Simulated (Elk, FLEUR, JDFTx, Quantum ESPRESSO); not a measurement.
# Equation of state of CdTe under LDA

Symmetry: F-43m, No. 216, cubic system. The conventional cell has a = 6.410 Å, b = 6.410 Å, c = 6.410 Å, α = 90.00°, β = 90.00°, γ = 90.00°. Te (site symmetry -43m) is surrounded by 4 Cd at 2.78 Å. Around Cd (site symmetry -43m) lie 4 Te at 2.78 Å.

The cell was scaled at fixed shape and fractions and run with JDFTx, PseudoDojo-SR-LDA-0.4.1-standard with smoothed tails, cutoff 1388 eV; LDA, k mesh 7 × 7 × 7 on the cell of 2 atoms, fermi-dirac occupations of 0.05 eV, no spin polarisation, no spin-orbit coupling. Energies are those that the program minimises, any entropy of the smearing included.

| V (Å³/atom) | energy over the lowest row (meV/atom) |
| --- | --- |
| 30.9465 | 20.246 |
| 31.6050 | 8.845 |
| 32.2634 | 2.271 |
| 32.9218 | 0.000 |
| 33.5803 | ? |
| 34.2387 | 6.517 |
| 34.8972 | 14.518 |

Task: Fit the third-order Birch-Murnaghan form, give V0, B0 and B′, and predict the energy left open.

Result: With y = (V0/V)^(2/3), E = E0 + (9 V0 B0/16) [(y - 1)³ B′ + (y - 1)² (6 - 4y)]. Least squares through the rows shown give V0 = 32.9712 Å³/atom, E0 = -0.012 meV, B0 = 46.18 GPa (1 eV/Å³ = 160.218 GPa) and B′ = 4.80, with a largest miss of 0.003 meV. At V = 33.5803 the form with these constants gives 1.553 meV; the run gave 1.559 meV an atom. Other set-ups at this level, from all their volumes (Å³/atom, GPa): Elk, all-electron APW+lo, large basis: V0 32.922, B0 46.19; FLEUR, all-electron, FLAPW: V0 32.891, B0 46.52; Quantum ESPRESSO, GBRV 1.5 LDA: V0 33.158, B0 46.54. Measured volume: 34.11 Å³/atom (arxiv:cond-mat/0608141), so the fit lies -3.3 % from it. Measured modulus: 42 GPa (arxiv:2306.14539), so the fit lies +10.0 % from it. The runs are for a static lattice.

Wall-clock times with 2 atoms in the input, where recorded: LDA equation of state in Quantum ESPRESSO, 72 s on 2 MPI ranks of Arm Neoverse V2. Each time covers all that its run computed. The hosts were shared, so the times are rough. The version of Quantum ESPRESSO was 7.5.
